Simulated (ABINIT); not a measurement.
A calculation with ABINIT 10.8.3 (patched build) of SnS (native input, structure from a POSCAR):

Contents of run.abi:

```
# Pseudopotentials
pp_dirpath "./"
pseudos "Sn.GGA_PBE-JTH.xml, S.GGA_PBE-JTH.xml"

# Structure
structure "poscar:POSCAR"
natom 2

# Plane-wave basis
ecut 598.650497 eV
pawecutdg 44.0

# k points
kptopt 1
ngkpt 8 8 8
nshiftk 1
shiftk 0.0 0.0 0.0

# Exchange and correlation
ixc 11

# Bands and occupations
nband 14
occopt 3
tsmear 0.00183747

# SCF cycle
nstep 100
tolvrs 1.0e-9

# Output
iomode 3
prtwf 0
prteig 0
prtebands 0
prtden 1
prtvha 1
prtvclmb 1
prtpot 1
```

The input POSCAR:

```
SnS
1.0
    0.0000000000      2.9000000000      2.9000000000
    2.9000000000      0.0000000000      2.9000000000
    2.9000000000      2.9000000000      0.0000000000
Sn S
1 1
Direct
    0.5000000000      0.5000000000      0.5000000000  Sn
    0.0000000000      0.0000000000      0.0000000000  S
```

Potentials or basis: JTH PAW PBE v2.0.

Launch:

```sh
$ abinit run.abi > log 2>&1
```

Measurements of this composition are mostly on another form, of space group No. 62.

Q: Write the same calculation in another form: ASE script, Cartesian positions.

A: As run:

File run.py:

```python
import json, os
import numpy as np
from ase.units import GPa
from ase.calculators.abinit import Abinit, AbinitProfile
from ase.io import read

atoms = read('SnS.xyz')

profile = AbinitProfile(command='abinit', pp_paths=[os.path.abspath('pseudos')])
params = dict(
    pps='pawxml', xc='PBE',
    ecut=598.6505,
    pawecutdg=1197.301,
    kptopt=1,
    ngkpt=[8, 8, 8],
    nshiftk=1,
    shiftk=[0.0, 0.0, 0.0],
    ixc=11,
    nband=14,
    occopt=3,
    tsmear=0.05,
    nstep=100,
    tolvrs=1e-09,
    prtwf=0,
    prtden=0,
)

atoms.calc = Abinit(profile=profile, directory='run', **params)
energy = atoms.get_potential_energy()
forces = atoms.get_forces()
stress = atoms.get_stress()
print(f'energy {energy:.6f} eV')
print('forces (eV/A)')
print(np.round(forces, 5))
print('stress (GPa, Voigt, tension positive)', np.round(stress / GPa, 4))
json.dump(dict(energy=energy, forces=forces.tolist(), stress=stress.tolist(), cell=atoms.cell.tolist(), frac=atoms.get_scaled_positions(wrap=False).tolist()), open('results.json', 'w'))
```

File SnS.xyz:

```xyz
2
Lattice="0.0000000000 2.9000000000 2.9000000000 2.9000000000 0.0000000000 2.9000000000 2.9000000000 2.9000000000 0.0000000000" Properties=species:S:1:pos:R:3 pbc="T T T"
Sn     2.9000000000      2.9000000000      2.9000000000
S      0.0000000000      0.0000000000      0.0000000000
```

Potentials or basis: JTH PAW PBE v2.0.

The run is started by

```sh
$ python run.py
```

Both were run:

|  | native input, structure from a POSCAR | ASE script, Cartesian positions |
| --- | --- | --- |
| Pressure | 1.3 GPa | 1.3 GPa |
| Band gap on the k mesh | 0.63 eV, direct | 0.63 eV, direct |
| Valence electrons inside the program's atomic spheres | Sn 11.76; S 3.56 | Sn 11.76; S 3.56 |

Keys that steer only the numerical path or the files written may differ.

Caveat: spin-orbit coupling is left out, which moves the levels of the heavy elements.

Of two timed runs behind this (PBE single point; inputs of 2 atoms), the shorter took 26 s of wall time and the longer 27 s, on one thread of Arm Neoverse V1. The hosts were shared with other jobs.
